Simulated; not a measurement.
# ScCuO2: how the settings move a relaxation

How sensitive is a relaxation of ScCuO2 to its settings? A reference run comes first, then one run with altered input.

Program: an electronic-structure code. Level of theory: reference: DFT, PBEsol, PAW with the program's default frozen-core files, scalar-relativistic; relaxation of atoms. These are calculated values, not measurements.

1 further run of the same task is left out (set aside as unsound or not needed). Runs told in other sessions of the task aren't counted.

## 1. The starting structure

It takes space group R-3m (No. 166, trigonal). The conventional cell has a = 3.186 Å, b = 3.186 Å, c = 16.848 Å, α = 90.00°, β = 90.00°, γ = 120.00°. Sc (site symmetry -3m) has 6 O at 2.10 Å in its first shell of neighbours. Cu (site symmetry -3m) has 2 O at 1.80 Å in its first shell of neighbours. Around O (site symmetry 3m) lie 1 Cu at 1.80 Å and 3 Sc at 2.10 Å.

As a file:

```
Sc Cu O
1.0
     1.59304    0.91974    5.61587
    -1.59304    0.91974    5.61587
     0.00000   -1.83948    5.61587
Sc Cu O
1 1 2
Direct
  0.50000 0.50000 0.50000
  0.00000 0.00000 0.00000
  0.10700 0.10700 0.10700
  0.89300 0.89300 0.89300
```

## 2. The reference run

File input.yaml:

```yaml
crystal:
  lattice:
    - [1.59303701641, 0.91974035025, 5.61587427143]
    - [-1.59303701641, 0.91974035025, 5.61587427143]
    - [0.0, -1.83948070051, 5.61587427143]
  atoms:
    - { symbol: Sc, position: [0.5, 0.5, 0.5] }
    - { symbol: Cu, position: [0.0, 0.0, 0.0] }
    - { symbol: O, position: [0.106999320447, 0.106999320447, 0.106999320447] }
    - { symbol: O, position: [0.893000679553, 0.893000679553, 0.893000679553] }
kpoints:
  mp_grid: { grid: [6, 6, 6] }
scf:
  occupations: { method: fixed }
hamiltonian:
  xc: pbesol
  pseudopotentials: { kind: paw }
relax:
  f_tol: 0.002
  max_steps: 80
output:
  forces: true
  stress: true
```

The run is started by

```bash
$ dft run input.yaml --threads 1 --pin off --max-ram 3072MiB --backend cpu --events-out ev --progress --plain --runs-dir out
```

From the output:

```text
[...]
Basis set: ecut = 420 eV, 1003 PW (Γ), FFT grids on a1−a3, a2−a3, a3, exchange–correlation on 48×48×80 points (8 copies of the dense FFT grid, shifted against one another)
[...]
k-points: 32 of 216
[...]
SCF iter   1: F=—  HF=-9826.386267 eV  |F-HF|=—  |Δ(HF+E_count)|=         —  Δρ=1.74e-2  dr2=1.12e-1  ethr=1.77e-3  ⟨swp⟩=3.7  Hψ=2745  notcnv=0  defer=58
preconditioner: auto → none  [insulator: Δε(μ)=2.062 eV  Ē_g=13.492 eV  n_scr=16 (ndim 8)  ℏωp=29.9 eV  f_vac=0.013  ε∞_Penn≈5.9]
SCF iter   2: F=—  HF=-9826.386335 eV  |F-HF|=—  |Δ(HF+E_count)|=   6.85e-5  Δρ=1.79e-2  dr2=1.17e-1  ethr=2.66e-4  ⟨swp⟩=2.1  Hψ=1581  notcnv=0  defer=85
[...]
relax step   1: F+E_penalty+E_count = -9826.35929036 eV  Δ(F+E_penalty+E_count) = +0.000e0 eV  max|allowed force component| = 9.872e-3 eV/Å  Δτ_max = 0.0000 Å  (7 SCF iters, dr2 threshold 1.00e-7 eV, accepted)
[...]
relax step   2: F+E_penalty+E_count = -9826.35929292 eV  Δ(F+E_penalty+E_count) = -2.562e-6 eV  max|allowed force component| = 4.829e-3 eV/Å  Δτ_max = 0.0002 Å  (5 SCF iters, accepted)
[...]
SCF iter   4: F=—  HF=-9826.359294 eV  |F-HF|=—  |Δ(HF+E_count)|=   2.60e-9  Δρ=4.23e-6  dr2=4.15e-9  ethr=6.97e-11  ⟨swp⟩=2.0  Hψ=1101  notcnv=0
SCF iter   5: F=-9826.359294 eV  HF=-9826.359294 eV  |F-HF|=7.28e-11  |Δ(HF+E_count)|=  3.67e-10  Δρ=1.31e-6  dr2=1.76e-10  ethr=9.52e-12  ⟨swp⟩=4.0  Hψ=2403  notcnv=0
[...]
relax step   3: F+E_penalty+E_count = -9826.35929371 eV  Δ(F+E_penalty+E_count) = -7.927e-7 eV  max|allowed force component| = 1.488e-5 eV/Å  Δτ_max = 0.0002 Å  (5 SCF iters, accepted)
SCF converged after 5 iterations
Free energy (F): -9826.359294 eV
[...]
E sigma→0 (E₀):  -9826.359294 eV
Fermi energy:    9.796951 eV
[...]
  P = ⅓ Tr σ = 2.4474 GPa (24.474 kbar)
--- Relaxed structure (3 steps of the walk, 3 accepted, 0 SCFs on fresh bases) ---
[...]
```

Run time: 3.4 s. Hardware: 1 thread of Intel Xeon 6975P-C (Granite Rapids), shared host; peak memory 0.43 GiB.

## 3. Changed: f_tol 0.001, max_displacement 0.05

input.yaml, as its differences from that of step 2:

```diff
@@ -18,4 +18,5 @@
 relax:
-  f_tol: 0.002
+  f_tol: 0.001
   max_steps: 80
+  max_displacement: 0.05
 output:
@@ -23 +24,5 @@
   stress: true
+  write_density: true
+  write_potential: true
+  elf: true
+  volumetric_format: npy
```

The run is started by

```bash
$ dft run input.yaml --threads 1 --pin off --max-ram 3072MiB --backend cpu --events-out ev --progress --plain --runs-dir out
```

The log of the run (excerpt; [...] marks lines left out):

```text
Warning: output.stress: scf.convergence.dr2_threshold = 1e-9 eV (the default of a walk held to its f_tol) is looser than the 4e-10 eV advised for a printed stress (1e-10 eV for each atom of the cell: 4). What an SCF threshold leaves in a stress goes as its square root, and in the free [...]
Pseudopotentials: kind: paw
Pseudopotential: Sc, paw, valence charge 11, recommended cutoff 420 eV (normal), Sc.paw
Pseudopotential: Cu, paw, valence charge 19, recommended cutoff 420 eV (normal), Cu.paw
Pseudopotential: O, paw, valence charge 6, recommended cutoff 420 eV (normal), O.paw
Functional definition: PBEsol
[...]
Crystal: 4 atoms, lattice volume = 49.370 Å³
Basis set: ecut = 420 eV, 1003 PW (Γ), FFT grids on a1−a2, a2, −a2+a3, exchange–correlation on 48×80×48 points (8 copies of the dense FFT grid, shifted against one another)
Bands: 26, of which v1, the nominal top of the filled ones, is band 21 counted from 1 (20 counted from 0)
Symmetry: 12 space group operations
Space group: R-3m (ITA 166), of the structure as read, at distance tolerance 3.7e-5 Å
k-points: 32 of 216
[...]
SCF iter   1: F=—  HF=-9826.386284 eV  |F-HF|=—  |Δ(HF+E_count)|=         —  Δρ=1.74e-2  dr2=1.12e-1  ethr=1.77e-3  ⟨swp⟩=3.7  Hψ=2730  notcnv=0  defer=58
[...]
relax step   1: F+E_penalty+E_count = -9826.35929036 eV  Δ(F+E_penalty+E_count) = +0.000e0 eV  max|allowed force component| = 9.869e-3 eV/Å  Δτ_max = 0.0000 Å  (7 SCF iters, dr2 threshold 1.00e-7 eV, accepted)
[...]
relax step   2: F+E_penalty+E_count = -9826.35929292 eV  Δ(F+E_penalty+E_count) = -2.560e-6 eV  max|allowed force component| = 4.832e-3 eV/Å  Δτ_max = 0.0002 Å  (5 SCF iters, dr2 threshold 6.09e-9 eV, accepted)
[...]
relax step   3: F+E_penalty+E_count = -9826.35929371 eV  Δ(F+E_penalty+E_count) = -7.931e-7 eV  max|allowed force component| = 2.015e-5 eV/Å  Δτ_max = 0.0002 Å  (5 SCF iters, accepted)
NSCF: frozen V_eff on 32 k-points
[...]
SCF converged after 5 iterations
Free energy (F): -9826.359294 eV
[...]
E sigma→0 (E₀):  -9826.359294 eV
Fermi energy:    9.796951 eV
[...]
--- Forces (eV/Å), atoms counted from 1 ---
  atom   1  Sc     0.00000000     0.00000000     0.00000000
  atom   2  Cu     0.00000000     0.00000000     0.00000000
  atom   3  O     -0.00000000     0.00000000     0.00002015
  atom   4  O      0.00000000    -0.00000000    -0.00002015
[...]
--- Stress (GPa, compression-positive) ---
        2.082786       0.000000       0.000000
        0.000000       2.082786      -0.000000
        0.000000      -0.000000       3.176577
  P = ⅓ Tr σ = 2.4474 GPa (24.474 kbar)
--- Band table (eV; the first three rows and the last of 32) ---
  k-point 0: bands = ["-101.1733", "-58.9322", "-58.6094", "-58.6094", "-38.5643", "-17.4996", "-17.0945", "-17.0945", "-8.9623", "-7.5463", "2.9363", "5.1799", "5.1799", "6.5433", "6.7950", "7.6331", "7.6331", "8.4448", "8.4448", "8.8380", "8.8380", "12.4401", "13.2930", "13.2930", [...]
--- Relaxed structure (3 steps of the walk, 3 accepted, 0 SCFs on fresh bases) ---
  F+E_penalty+E_count = -9826.35929371 eV   max|allowed force component| = 2.015e-5 eV/Å
  atoms:
    - { symbol: Sc, position: [0.5, 0.5, 0.5] }
    - { symbol: Cu, position: [-4.022088844660582e-22, -4.02208884466061e-22, -4.022088844649709e-22] }
    - { symbol: O, position: [0.10697939789656383, 0.10697939789656383, 0.10697939789656384] }
    - { symbol: O, position: [0.8930206021034363, 0.8930206021034363, 0.8930206021034363] }
```

Wall time 4.1 s (1 thread of Intel Xeon 6975P-C (Granite Rapids), shared host); peak memory 0.42 GiB.

Energy and cycle count are those of the reference, so the change (convergence setting and walk settings) left the result and the number of cycles as they were.

## 4. All runs together

```csv
run,ending,energy change,pressure (GPa),gap (eV),force (eV/Å),cycles,time
reference,converged,0,2.4,2.19,0.00,17,3.4 s
"1: f_tol 0.001, max_displacement 0.05",converged,0.0 meV/atom,2.4,2.19,0.00,17,4.1 s
```

Times don't compare one to one where runs were asked for different outputs or read a saved state (see the inputs); cycles may leave out searches for a lower state.

**Reading.** Energy and cycle count are those of the reference, so the change (convergence setting and walk settings) left the result and the number of cycles as they were.

The gaps are Kohn-Sham values of a semilocal functional, not quasiparticle or optical gaps. Such gaps usually fall short of the measured ones.
